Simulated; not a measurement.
A crystal of composition Sb4Cl16F4 at more than one level of theory

Plane-wave PAW calculations, scalar-relativistic unless spin-orbit coupling is named; Γ-centred meshes, relaxations with the symmetry kept. Pressure is positive in compression. No spin polarisation at the first level.

Cutoff 420 eV; k points 4×4×4 on the computed 24-atom cell (Γ-centred); Gaussian smearing, width 0.02 eV; no spin polarisation.

Structure relaxed with PBE+D3(BJ):

```yaml
crystal:
  lattice:
    - [-6.48393, 6.48393, 3.93147]
    - [6.48393, -6.48393, 3.93147]
    - [6.48393, 6.48393, -3.93147]
  atoms:
    - { symbol: Sb, position: [0.55418, 0.32853, 0.32377] }
    - { symbol: Sb, position: [0.76960, 0.44582, 0.77435] }
    - { symbol: Sb, position: [0.67147, 0.99524, 0.22565] }
    - { symbol: Sb, position: [0.00476, 0.23040, 0.67623] }
    - { symbol: Cl, position: [0.25414, 0.02149, 0.30894] }
    - { symbol: Cl, position: [0.71255, 0.94520, 0.69106] }
    - { symbol: Cl, position: [0.97851, 0.28745, 0.23264] }
    - { symbol: Cl, position: [0.05480, 0.74586, 0.76736] }
    - { symbol: Cl, position: [0.09649, 0.08374, 0.59081] }
    - { symbol: Cl, position: [0.49431, 0.90351, 0.98725] }
    - { symbol: Cl, position: [0.91626, 0.50706, 0.01275] }
    - { symbol: Cl, position: [0.49294, 0.50569, 0.40919] }
    - { symbol: Cl, position: [0.62583, 0.55136, 0.81187] }
    - { symbol: Cl, position: [0.18604, 0.37417, 0.92553] }
    - { symbol: Cl, position: [0.44864, 0.26051, 0.07447] }
    - { symbol: Cl, position: [0.73949, 0.81396, 0.18813] }
    - { symbol: Cl, position: [0.23506, 0.52023, 0.62836] }
    - { symbol: Cl, position: [0.39330, 0.76494, 0.28517] }
    - { symbol: Cl, position: [0.47977, 0.10813, 0.71483] }
    - { symbol: Cl, position: [0.89187, 0.60670, 0.37164] }
    - { symbol: F, position: [0.81959, 0.11497, 0.45623] }
    - { symbol: F, position: [0.65874, 0.36336, 0.54377] }
    - { symbol: F, position: [0.88503, 0.34126, 0.70461] }
    - { symbol: F, position: [0.63664, 0.18041, 0.29539] }
```

Problem. What changes with PBE (relaxed anew)?

Solution.
```
     level cell cutoff (eV) k mesh primitive cell V (Å³/atom) P (GPa; residual where relaxed) gap on mesh (eV)
PBE+D3(BJ) relaxed          420   4×4×4     a = 9.98 Å, b = 9.98 Å, c = 9.98 Å, α = 98.93°, β = 98.93°, γ = 133.59°         27.5                            -0.01              1.33
       PBE  relaxed          420   4×4×4  a = 10.77 Å, b = 10.77 Å, c = 10.77 Å, α = 98.75°, β = 98.75°, γ = 134.09°         34.5                             0.02              1.50
```

The volumes differ by 25 %: in a crystal of weakly bound units the cell follows the treatment of dispersion, and a level without it swells.

Spin-orbit coupling is left out.

Cost: 2 runs of about 89 core-minutes in all, on Arm Neoverse V1 (shared hosts).